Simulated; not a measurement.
BaBiAu, a database entry at a rescaled volume

```yaml
crystal:
  lattice:
    - [2.44745, 4.23911, 0.00000]
    - [-2.44745, 4.23911, 0.00000]
    - [0.00000, 0.00000, 9.25784]
  atoms:
    - { symbol: Bi, position: [0.33330, 0.33340, 0.75000] }
    - { symbol: Bi, position: [0.66660, 0.66670, 0.25000] }
    - { symbol: Au, position: [0.00000, 0.00000, 0.00000] }
    - { symbol: Au, position: [0.00000, 0.00000, 0.50000] }
    - { symbol: Ba, position: [0.33330, 0.33340, 0.25000] }
    - { symbol: Ba, position: [0.66660, 0.66670, 0.75000] }
```

Level: PBE, spin-orbit coupling; 420 eV; 8×8×4 Γ-centred mesh; fermi-dirac occupations (width 0.1 eV); the program, fixed geometry.

The state carries no moments; the state need not be the lowest.

Forces: The forces vanish by the symmetry of the sites.
Charges: Bader charges in e: Ba +1.06, Bi -0.33, Au -0.73. In the mean Ba gives up most and Au takes most.
Stress: The pressure is 12.1 GPa (compression positive), so with the atoms held at these fractions the cell would first expand. The principal stresses -6.2, 21.3, 21.3 GPa differ, so its shape would change too.
Formation energy: 0.48 eV an atom against the elements' usual phases (free molecules for gases, crystals otherwise, with no correction for O₂ or N₂), so at this geometry it isn't bound against them. Relaxing would lower it.
Electronic structure: It is a metal, with about 2.9 states/eV a cell as the mean within 0.25 eV of the Fermi level, mostly Bi p (65 %).

Origin: a database entry at a rescaled volume. Caveats: atoms or cell far from equilibrium.

Cost: the run behind this (6 atoms in its input) needed 4.9 min on 2 threads (processor not recorded). The program was a development build.
